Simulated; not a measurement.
Input, command and steps of a relaxation.

```yaml
crystal:
  lattice:
    - [3.0878907902, 0.0, 0.0]
    - [-1.5439453951, 2.6741918684, 0.0]
    - [0.0, 0.0, 5.0010579304]
  atoms:
    - { symbol: Al, position: [0.0, 0.0, 0.9995151838] }
    - { symbol: Ga, position: [0.6666666667, 0.3333333333, 0.4972036934] }
    - { symbol: "N", position: [0.6666666667, 0.3333333333, 0.112842996] }
    - { symbol: "N", position: [0.0, 0.0, 0.6268381368] }
basis:
  ecutwfc: 420
kpoints:
  mp_grid: { grid: [12, 12, 6] }
hamiltonian:
  xc: lda
scf:
  occupations: { method: gaussian, width: 0.02 }
output:
  forces: true
  stress: true
  eigenvalues: true
relax:
  adjacent_minimum: "off"
  f_tol: 0.01
  max_steps: 30
  cell: { stress_tol: 0.1, fix: [volume] }
```

```bash
dft run input.yaml --threads 1 --pin off --max-ram 2560MiB --backend cpu --events-out ev --progress --plain --runs-dir out
```

Level of theory: DFT LDA, scalar-relativistic, plane waves, PAW.

The volume is held at 0.97 times that of the relaxed cell.

Of 3 frames 3 are shown, positions in Å and forces in eV/Å; the SCF threshold varies from step to step. Steps run on the plane waves of an earlier cell, with a Pulay correction in the pressure. The basis is chosen afresh for the last frame, the zero of the energies, and at times for earlier ones too; energy and pressure step there, also at an unchanged geometry.

```xyz
4
Lattice="3.0879 0.0000 0.0000 -1.5439 2.6742 0.0000 0.0000 0.0000 5.0011" Properties=species:S:1:pos:R:3:forces:R:3 pbc="T T T" step=1 free_energy_over_end_meV_per_atom=0.00 pressure_GPa=6.73
Al    0.0000    0.0000    4.9986    0.0000    0.0000    0.0188
Ga    1.5439    0.8914    2.4865    0.0000    0.0000   -0.0207
N     1.5439    0.8914    0.5643    0.0000    0.0000   -0.0123
N     0.0000    0.0000    3.1349    0.0000    0.0000    0.0140
4
Lattice="3.0882 0.0000 0.0000 -1.5441 2.6744 0.0000 0.0000 0.0000 5.0001" Properties=species:S:1:pos:R:3:forces:R:3 pbc="T T T" step=2 free_energy_over_end_meV_per_atom=-0.01 pressure_GPa=6.72
Al    0.0000    0.0000    4.9983    0.0000    0.0000    0.0051
Ga    1.5441    0.8915    2.4857    0.0000    0.0000   -0.0059
N     1.5441    0.8915    0.5637    0.0000    0.0000   -0.0038
N     0.0000    0.0000    3.1345    0.0000    0.0000    0.0046
4
Lattice="3.0882 0.0000 0.0000 -1.5441 2.6744 0.0000 0.0000 0.0000 5.0001" Properties=species:S:1:pos:R:3:forces:R:3 pbc="T T T" step=3 free_energy_over_end_meV_per_atom=0.00 pressure_GPa=6.72
Al    0.0000    0.0000    4.9983    0.0000    0.0000    0.0051
Ga    1.5441    0.8915    2.4857    0.0000    0.0000   -0.0059
N     1.5441    0.8915    0.5637    0.0000    0.0000   -0.0038
N     0.0000    0.0000    3.1345    0.0000    0.0000    0.0047
```

It took 47 s on 1 thread of AMD EPYC (Zen 3), on a shared host, peak memory 0.41 GiB.